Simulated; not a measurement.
This script for a band structure of CoSi2, space group Fm-3m with the Python package of the program (0.2.0) holds a mistake.

Script `bands_cosi2.py`:
```python
"""Bands of CoSi2 along a path through the zone."""

import warnings

import dft as az
import matplotlib.pyplot as plt
import numpy as np

MESH = (9, 9, 9)
OCCUPATIONS = "Fermi-Dirac"
SMEARING_WIDTH = 0.05
FUNCTIONAL = "PBE"
CUTOFF_EV = 420
N_EMPTY = 8

lattice = az.Lattice.of(
    (0.0, 2.678, 2.678),
    (2.678, 0.0, 2.678),
    (2.678, 2.678, 0.0),
)
sites = [
    ("Co", (0.0, 0.0, 0.0)),
    ("Si", (0.25, 0.25, 0.25)),
    ("Si", (0.75, 0.75, 0.75)),
]
system = az.Crystal(lattice=lattice)
for symbol, position in sites:
    system = system.atom(symbol, position)
system = system.moments(Co=2.5)

# high-symmetry points in fractions of the reciprocal vectors
path = [
    ("K", (0.375, 0.375, 0.75)),
    ("G", (0.0, 0.0, 0.0)),
    ("L", (0.5, 0.5, 0.5)),
    ("W", (0.5, 0.25, 0.75)),
    ("X", (0.5, 0.0, 0.5)),
]
base = (
    system.calculation()
    .kpoints(*MESH)
    .spin("collinear")
    .occupations(OCCUPATIONS, width=SMEARING_WIDTH)
    .functional(FUNCTIONAL)
    .basis(CUTOFF_EV)
    .band_structure([point for _, point in path], intervals=6)
    .scf(extra_bands=N_EMPTY)
    .density_of_states(energy_step=0.05, projected=True)
)
with warnings.catch_warnings(record=True) as caught:
    warnings.simplefilter("always")
    result = base.run(threads=1)
print("warnings raised:", sorted(w.category.__name__ for w in caught) or "none")
data = result.report

n_atoms = len(data["lattice"]["sites"])
print("F =", round(data["energy_ev"], 4), "eV for", n_atoms, "atoms")
print("E(sigma -> 0) =", round(data["energy_sigma0_ev"], 4), "eV, TS =", round(data["entropy_ts_ev"], 5), "eV")
print("closed by", data["closed_by"], "after", data["n_iterations"], "iterations")

print("site moments (muB):", [round(m, 2) for m in data["site_moments_mub"]])
print("electrons up, down:", [round(n, 3) for n in data["spin_occupation_sums"]])

dos = result.density_of_states()
energy = np.asarray(dos.energies_ev) - dos.fermi_ev
projected = result.projected_density_of_states()
fig, ax = plt.subplots(figsize=(5, 3.4))
for name in sorted({site.species for site in projected.sites}):
    curve = sum(np.sum(part.g_bin_mean_per_ev, axis=0) for site in projected.sites if site.species == name for shell in site.shells for part in shell.curves)
    ax.plot(energy, curve, label=name)
    window = (energy > -4) & (energy <= 0)
    print(f"{name}: {curve[window].sum() * (energy[1] - energy[0]):.3f} projected states in the 4 eV under E_F")
ax.set(xlim=(-8, 6), xlabel="E - E_F (eV)", ylabel="states/eV")
ax.legend()
fig.savefig("pdos.png", dpi=100)

bands = result.band_structure()
fermi = bands.fermi_energy_ev
print(f"zero of the bands: {fermi:.3f} eV, the Fermi level found on the SCF mesh")
reciprocal = 2 * np.pi * np.linalg.inv(result.lattice.cell_ang).T
steps = np.linalg.norm(np.diff(bands.kpoints_frac @ reciprocal, axis=0), axis=1)
distance = np.concatenate([[0], np.cumsum(steps)])
fig, ax = plt.subplots(figsize=(5, 4))
for channel, colour in zip(bands.channels, ("C0", "C3")):
    ax.plot(distance, channel.eigenvalues_ev - fermi, colour, lw=1)
ax.set_xticks(distance[::6], [label for label, _ in path])
ax.set(ylim=(-8, 8), ylabel="E - E_F (eV)", xlim=(0, distance[-1]))
ax.grid(axis="x")
fig.savefig("bands.png", dpi=100)
first = bands.channels[0].eigenvalues_ev - fermi
near = np.argsort(np.abs(first.mean(axis=0)))[:4]
for band in sorted(near):
    print(f"band {band + 1}: {first[:, band].min():.3f} to {first[:, band].max():.3f} eV")
```

Output of `python bands_cosi2.py`:
```text
warnings raised: ['RunWarning']
Traceback (most recent call last):
  File "bands_cosi2.py", line 57, in <module>
    print("F =", round(data["energy_ev"], 4), "eV for", n_atoms, "atoms")
                       ~~~~^^^^^^^^^^^^^
KeyError: 'energy_ev'
```

Find the fault and give the corrected script.

The fault: the report has no such key (the free energy stands under free_energy_ev). The correction:

```diff
--- before
+++ after
@@ -56,3 +56,3 @@
 n_atoms = len(data["lattice"]["sites"])
-print("F =", round(data["energy_ev"], 4), "eV for", n_atoms, "atoms")
+print("F =", round(data["free_energy_ev"], 4), "eV for", n_atoms, "atoms")
 print("E(sigma -> 0) =", round(data["energy_sigma0_ev"], 4), "eV, TS =", round(data["entropy_ts_ev"], 5), "eV")
```

After the fix:

Output of `python bands_cosi2.py`:
```text
warnings raised: ['RunWarning']
F = -6399.1755 eV for 3 atoms
E(sigma -> 0) = -6399.1704 eV, TS = 0.01012 eV
closed by deck_thresholds after 12 iterations
site moments (muB): [0.0, -0.0, -0.0]
electrons up, down: [12.5, 12.5]
Co: 7.364 projected states in the 4 eV under E_F
Si: 2.939 projected states in the 4 eV under E_F
zero of the bands: 12.856 eV, the Fermi level found on the SCF mesh
band 10: -2.571 to -1.588 eV
band 11: -1.918 to 0.901 eV
band 12: -1.890 to 3.453 eV
band 13: -1.293 to 3.453 eV
```

Reading the output:
- Absolute energies stand on the zero of these potentials, so only differences at equal settings mean something. A total without «per atom» is that of the whole cell that was run.
- The SCF didn't keep the moments it started from (some shrank, vanished or turned); what is printed is the state reached.
- The mesh is modest for a metal, so energies can be off by several to tens of meV an atom and pressures by half a GPa or more; differences at equal mesh fare better.
- Projections exist only for the shells that the potentials hold, some of them semicore, and samples at single energies can miss narrow peaks.
- Of the deposited cell: the entry's cell lengths or inner coordinates differ somewhat from later room-temperature determinations.
- The bands listed are those of the first spin channel.
- The structure is a deposited one; some such entries were measured under pressure or heat, so a shift against it needn't be the functional's error alone.
- Gaps and levels are Kohn-Sham values on a finite set of k-points.
- The computed bands are complete only to about 8.2 eV above the Fermi level; beyond that the density of states is undercounted.
- Wall time of the script: 8 s on 1 thread of Arm Neoverse V1 (shared host), peak memory 0.43 GiB.
